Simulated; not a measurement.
# Ga$_{2}$O$_{3}$: energy along a strain

Ga$_{2}$O$_{3}$, R-3c, a = 4.985 Å, c = 13.442 Å. This isn't the usual stable structure of the compound. The program: r2SCAN, PAW, 500 eV, Γ-centred 6×6×6 mesh on 10 atoms, Gaussian smearing 0.05 eV; no spin polarisation. Cell vectors (Å): 2.492 1.439 4.481; -2.492 1.439 4.481; 0.000 -2.878 4.481. The cell is strained by x per cent times the pattern (0 0 0 1 0 0) in the order xx yy zz yz xz xy (engineering shears), with fractional coordinates held. y is the free energy over the start, V0 = 9.641 Å³/atom.

| x (%) | y (meV/atom) |
| --- | --- |
| -6.00 | ? |
| -4.50 | 6.58 |
| -3.00 | 2.91 |
| -1.50 | 0.73 |
| 0.00 | 0.00 |
| 1.50 | 0.72 |
| 3.00 | 2.88 |
| 4.50 | 6.47 |
| 5.25 | 8.81 |
| 6.00 | 11.50 |

Q: Fit y = c2 x² + c3 x³ to the other rows, get the stiffness along the pattern, and predict the missing energy.

A: Least squares on the rows shown. y = 0.3224 x² − 0.0005203 x³. The clamped-ion stiffness p·C·p = 2 × 3.224 eV × 160.2 / 9.641 Å³ = 107 GPa, which is C44 in these axes. At x = -6.00 the fit asked for gives 11.72 meV/atom. The run gave 11.77 meV/atom, so the fit is 0.05 meV/atom too low, a small miss on the scale of the series.

Time and hardware: 10 of the runs behind this (r2SCAN single point; inputs of 10 atoms) took 8.3 to 19 s of wall time each (median 16 s), on 2 threads of virtual AMD Turin (Zen 5). Launch command: `dft run input.yaml --threads 2 --pin off --max-ram 5120MiB --backend cpu --events-out ev --progress --plain --runs-dir out`. The hosts were shared with other jobs. The program was a development build.
